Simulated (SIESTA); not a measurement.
**BaLiF3 under changes of volume**

One of the cells (12.691 Å³/atom); the others are scaled copies at fixed shape and fractional positions:

```xyz
5
Lattice="3.9886 0.0000 0.0000 0.0000 3.9886 0.0000 0.0000 0.0000 3.9886" Properties=species:S:1:pos:R:3 pbc="T T T"
Ba    0.0000    0.0000    0.0000
F     1.9943    0.0000    1.9943
F     1.9943    1.9943    0.0000
F     0.0000    1.9943    1.9943
Li    1.9943    1.9943    1.9943
```

The cell comes from a database or a generator and needn't be the stable form of this composition.

```yaml
Program: SIESTA 5.4.2
Functional: PBEsol
Potentials_or_basis: PseudoDojo 0.4 standard (PBEsol files)
Basis: DZP (energy shift 0.003 Ry; two zetas on semicore shells; d shell added on Ba)
Grid_cutoff: 800 Ry
Energy_shift: 0.003 Ry
k_mesh: 5 × 5 × 5
Occupations: fermi-dirac, width 0.05 eV
Spin: no spin polarisation
```

| volume (Å³/atom) | energy over the lowest point (meV/atom) | pressure (GPa) | gap on the mesh (eV) |
| --- | --- | --- | --- |
| 11.929 | 5.25 | 3.8 | 6.59 |
| 12.183 | 1.07 | 1.6 | 6.56 |
| 12.437 | 0.00 | -0.2 | 6.53 |
| 12.691 | 1.63 | -1.7 | 6.50 |
| 12.945 | ? | ? | ? |
| 13.198 | 11.63 | -4.5 | 6.44 |
| 13.452 | 19.65 | -5.5 | 6.41 |

Question: What does the run at 12.945 Å³/atom give?

Answer: Energy over the lowest point 5.51 meV/atom; pressure -3.2 GPa; gap on the mesh 6.47 eV.

Worked out: A Birch-Murnaghan fit of order 3 (a polynomial in V^(-2/3)) to the other rows has its minimum at 12.41 Å³/atom with B0 = V·E''(V) = 84 GPa and B' = 4.9. It gives 5.59 meV/atom at 12.945 Å³/atom, against the run's 5.51, and -dE/dV = -3.2 GPa, against -3.2. A straight line through the other rows of the gap, of slope -1.5 eV per unit of ln V (its deformation potential), gives 6.47 eV, against the run's 6.47.

Energies are extrapolated to zero smearing.

Caveats: this set's barium file shifts pressures by up to 1 GPa against other sets; spin-orbit coupling is left out, which moves the levels of the heavy elements; the basis of atomic orbitals isn't converged, which shifts pressures, moduli and gaps; an odd mesh through Γ misses points on the zone boundary, where band edges often lie (some runs).

Time and hardware: 7 timed runs behind this (PBEsol single point; inputs of 5 atoms) took 63 to 76 s of wall time each (median 70 s), on one thread of Arm Neoverse V2. Launch command of the longest: `siesta < BaLiF3.fdf > BaLiF3.out 2>&1`. The hosts were shared with other jobs.
